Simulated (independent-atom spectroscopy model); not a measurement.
Line intensities are computed for a thin foil, without absorption or detector efficiency. Only a fixed set of main lines is modelled (Kα, Kβ; from Sc Lℓ, Lη, Lα, Lβ1-4,6,15, Lγ1-3; from Gd Mα and Mβ, which are rough), and Siegbahn partners within 80 eV are merged at their weighted mean. Lines under 0.5 % are left out. Conditions: 100 keV beam, spectrum up to 20 keV.

Question: Every element of the compound shows at least one peak. Which elements are present, and in what ratio?

| energy (keV) | relative intensity |
| --- | --- |
| 0.277 | 46.9 |
| 0.395 | 5.6 |
| 0.401 | 2.0 |
| 0.452 | 13.6 |
| 0.458 | 5.0 |
| 0.529 | 1.9 |
| 1.709 | 100.0 |
| 1.766 | 31.3 |
| 4.509 | 56.1 |
| 4.932 | 7.3 |
| 7.173 | 2.2 |
| 8.140 | 48.1 |
| 8.428 | 0.53 |
| 9.213 | 3.7 |
| 9.316 | 0.53 |
| 9.343 | 19.9 |
| 9.488 | 4.7 |
| 9.651 | 8.4 |
| 10.895 | 3.7 |
| 11.251 | 2.1 |

In this model the signal per atom, relative to the largest, is 0.235 for the peak at 0.277, 0.561 for the peak at 4.509, 1.00 for the peak at 1.709.

Answer: TaTiC₂. Assignments: 0.277 C Kα1,2, 0.395 Ti Lℓ, 0.401 Ti Lη, 0.452 Ti Lα1,2, 0.458 Ti Lβ1, 0.529 Ti Lβ3,4, 1.709 Ta Mα1,2, 1.766 Ta Mβ, 4.509 Ti Kα1,2, 4.932 Ti Kβ1,3, 7.173 Ta Lℓ, 8.140 Ta Lα1,2, 8.428 Ta Lη, 9.213 Ta Lβ4, 9.316 Ta Lβ6, 9.343 Ta Lβ1, 9.488 Ta Lβ3, 9.651 Ta Lβ2,15, 10.895 Ta Lγ1, 11.251 Ta Lγ2,3. Intensity over signal per atom gives C 46.9/0.235 ≈ 200, Ti 56.1/0.561 ≈ 100, Ta 100.0/1.00 ≈ 100, in the ratio 2 : 1 : 1.
